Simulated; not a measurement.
**Ga: the effect of target pressure**

The system is Ga.

```
Ga
1.0
     1.38300   -4.02650    0.00000
     1.38300    4.02650    0.00000
    -0.11745    0.00000    3.32993
Ga
2
Direct
  0.13100 0.86900 0.75000
  0.86900 0.13100 0.25000
```

This isn't the form of Ga at room conditions, which is orthorhombic.

Alike in all runs:

- Program: an electronic-structure code
- Task: relaxation of cell and atoms
- Functional: PBEsol
- Potentials or basis: built-in PAW
- Cutoff: 420 eV (not typed: the program's choice for these potentials)
- k mesh: 10 × 10 × 8
- Occupations: fermi-dirac, width 0.05 eV
- Spin: no spin polarisation

Each run relaxes the cell or the atoms first.

| target pressure | relaxed volume (Å³/atom) |
| --- | --- |
| 0 GPa | 17.92 |
| 2 GPa | 17.38 |
| 5 GPa | 16.72 |
| 10 GPa | ? |
| 20 GPa | 14.66 |
| 30 GPa | 13.82 |

Question: What does the run with target pressure 10 GPa give?

Answer: Relaxed volume 15.88 Å³/atom.

Worked out: In Murnaghan's law V^(-B') rises as a straight line in P. The other rows fit best with B' = 4.4, V0 = 17.92 Å³/atom and B0 = 62 GPa, which gives 15.86 Å³/atom at 10 GPa, against the run's 15.88.

Caveats: the plane-wave basis is chosen anew once the cell has moved, so the energies of steps on either side of that aren't comparable; the PAW data sets come from PBE, with cores solved anew for the run's functional, which leaves a small shift of forces and pressure; the volume moved by over 15 % (some runs).

Time and hardware: 6 timed runs behind this (PBEsol cell relaxation; inputs of 2 atoms) took 26 to 48 s of wall time each (median 37 s), on 2 threads of Arm Neoverse V2. Launch command: `dft run input.yaml --threads 2 --pin off --max-ram 5632MiB --backend cpu --events-out ev --progress --plain --runs-dir out`. The hosts were shared, and the program was a development build.
